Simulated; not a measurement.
## NbRu

Computed with an electronic-structure code (plane waves, PAW, 500 eV cutoff): r²SCAN, scalar-relativistic, no spin polarisation, Γ-centred 10×10×10 mesh, 0.05 eV Gaussian smearing. The datasets are the program's generated set soft_2.

```xyz
2
Lattice="3.1593 0.0000 0.0000 0.0000 3.1593 0.0000 0.0000 0.0000 3.1593" Properties=species:S:1:pos:R:3 pbc="T T T"
Nb    0.0000    0.0000    0.0000
Ru    1.5797    1.5797    1.5797
```

The chain of runs began from a cell as deposited in COD, expanded in volume.

Which orbitals carry the states at the Fermi level, and how many states are there?

Within 0.1 eV of it: Nb 4d 49 %, Ru 4d 48 % (shares among the projected shells). The Fermi level sits on a steep edge: the density of states is 2.6, 3.1 and 4.2 states/eV per cell at −0.1, 0 and +0.1 eV.

Density of states (tetrahedra, averaged over 0.3 eV; states/eV per cell of 2 atoms; energy in eV from the Fermi level; projections on Löwdin-orthogonalised atomic orbitals, summed over sites):

```tsv
E	total	Ru 4d	Nb 4d	Ru 5s	Nb 5s	Nb 4p
-6.70	0.20	0.01	0.01	0.07	0.09	0.00
-6.40	0.25	0.01	0.01	0.09	0.11	0.01
-6.10	0.58	0.14	0.14	0.13	0.14	0.01
-5.80	1.74	0.67	0.55	0.23	0.23	0.02
-5.50	2.24	0.98	0.72	0.23	0.24	0.02
-5.20	2.85	1.41	0.93	0.22	0.23	0.02
-4.90	3.26	1.78	1.05	0.18	0.19	0.02
-4.60	2.33	1.30	0.81	0.07	0.10	0.02
-4.30	2.21	1.38	0.73	0.03	0.03	0.01
-4.00	4.54	3.10	1.33	0.03	0.01	0.03
-3.70	2.78	1.86	0.83	0.04	0.01	0.02
-3.40	2.22	1.48	0.65	0.03	0.02	0.01
-3.10	2.48	1.69	0.59	0.10	0.05	0.02
-2.80	4.19	2.82	0.97	0.18	0.11	0.03
-2.50	2.30	1.32	0.68	0.09	0.12	0.02
-2.20	2.13	1.18	0.64	0.08	0.14	0.02
-1.90	1.54	0.96	0.36	0.06	0.09	0.01
-1.60	0.70	0.28	0.25	0.04	0.06	0.01
-1.30	0.60	0.23	0.23	0.03	0.05	0.00
-1.00	0.57	0.22	0.24	0.02	0.04	0.00
-0.70	0.60	0.23	0.28	0.02	0.02	0.00
-0.40	0.75	0.27	0.41	0.01	0.02	0.00
-0.10	2.41	1.05	1.26	0.01	0.05	0.00
0.20	4.32	1.98	2.13	0.03	0.09	0.00
0.50	3.51	1.27	2.05	0.04	0.06	0.00
0.80	2.95	0.94	1.83	0.05	0.03	0.00
1.10	3.07	0.95	1.92	0.08	0.01	0.00
1.40	2.52	0.72	1.42	0.23	0.02	0.01
1.70	1.25	0.28	0.76	0.13	0.02	0.00
2.00	0.95	0.18	0.67	0.06	0.02	0.00
2.30	1.14	0.21	0.83	0.05	0.03	0.00
2.60	1.62	0.32	1.20	0.04	0.03	0.00
2.90	2.36	0.46	1.77	0.05	0.04	0.00
3.20	2.14	0.40	1.62	0.04	0.04	0.00
3.50	1.36	0.27	0.97	0.04	0.04	0.00
3.80	0.43	0.10	0.21	0.04	0.04	0.00
4.10	0.34	0.06	0.14	0.04	0.04	0.00
```

With 29 valence electrons in the calculation's cell and no magnetic order, the bands, two electrons each, can't all be full or empty: band theory demands a metal. (Only strong correlation, outside this picture, could make a Mott insulator of it.)

Time and hardware: the r2SCAN single point behind this (2 atoms in its input) needed 4.1 s (wall time) on 4 threads of Intel Xeon 6975P-C (Granite Rapids), with a peak memory of 0.47 GiB. The command was `dft run input.yaml --threads 4 --pin off --max-ram 7168MiB --backend cpu --events-out ev --progress --plain --runs-dir out`. The host was shared, so the time is rough. The program was a development build.
